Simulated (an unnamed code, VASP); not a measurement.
# Two plane-wave programs on Nb3Si

```xyz
4
Lattice="4.2200 0.0000 0.0000 0.0000 4.2200 0.0000 0.0000 0.0000 4.2200" Properties=species:S:1:pos:R:3 pbc="T T T"
Nb    0.0000    2.1100    2.1100
Nb    2.1100    0.0000    2.1100
Nb    2.1100    2.1100    0.0000
Si    0.0000    0.0000    0.0000
```

Alike in both runs: task single point; functional PBEsol; k mesh 7 × 7 × 7; no spin polarisation.

|  | VASP | unnamed code |
| --- | --- | --- |
| version | VASP 6.6.1 | unnamed code |
| potentials or method | VASP PAW PBE potentials, release 64 (Nb_sv, Si) | plane waves, PAW |
| plane-wave cutoff (eV) | 520 | 420 |
| occupations | methfessel-paxton of order 1, width 0.1 eV | cold |
| valence electrons in the cell | 43 | 43 |

VASP gave:

```
gap on the k mesh at the Fermi level (eV) : none
pressure (GPa)                            : -20.4
```

Q: Which values does the unnamed code return?

A: gap on the k mesh at the Fermi level (eV): none; pressure (GPa): -20.2.

A gap of «none» marks a metal or a gap that the smearing closes. The unnamed code warned: «stress_scf_threshold_loose».

Caveats: so large a pressure means that the cell lies far from this level's equilibrium, or that cutoff or potentials fall short (VASP); the potentials were made for another functional, which shifts forces and pressure (VASP).
